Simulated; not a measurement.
TiPt3: the effect of functional

TiPt3:

```
CELL_PARAMETERS angstrom
3.89700 0.00000 0.00000
0.00000 3.89700 0.00000
0.00000 0.00000 3.89700
ATOMIC_POSITIONS crystal
Pt 0.50000 0.50000 0.00000
Pt 0.50000 0.00000 0.50000
Pt 0.00000 0.50000 0.50000
Ti 0.00000 0.00000 0.00000
```

Alike in all runs:

- Program: an electronic-structure code
- Task: band structure
- Potentials or basis: all-electron LAPW, scalar-relativistic
- Basis error allowed: 0.002 eV/atom
- k mesh: 7 × 7 × 7
- Occupations: fermi-dirac, width 0.05 eV
- Spin: no spin polarisation

```csv
functional,cutoff,pressure (GPa)
PBEsol,254 eV (chosen from the basis error),0.5
LDA,254 eV (chosen from the basis error),-5.0
r2SCAN,255 eV (chosen from the basis error),?
PBE,255 eV (chosen from the basis error),10.1
```

Task: What does the run with functional r2SCAN give?

Result: Pressure 5.0 GPa.

Run times: 4 timed runs behind this (inputs of 4 atoms) needed 37 to 39 s of wall time each, on 2 threads of Arm Neoverse V2. The hosts were shared, and the program was a development build.
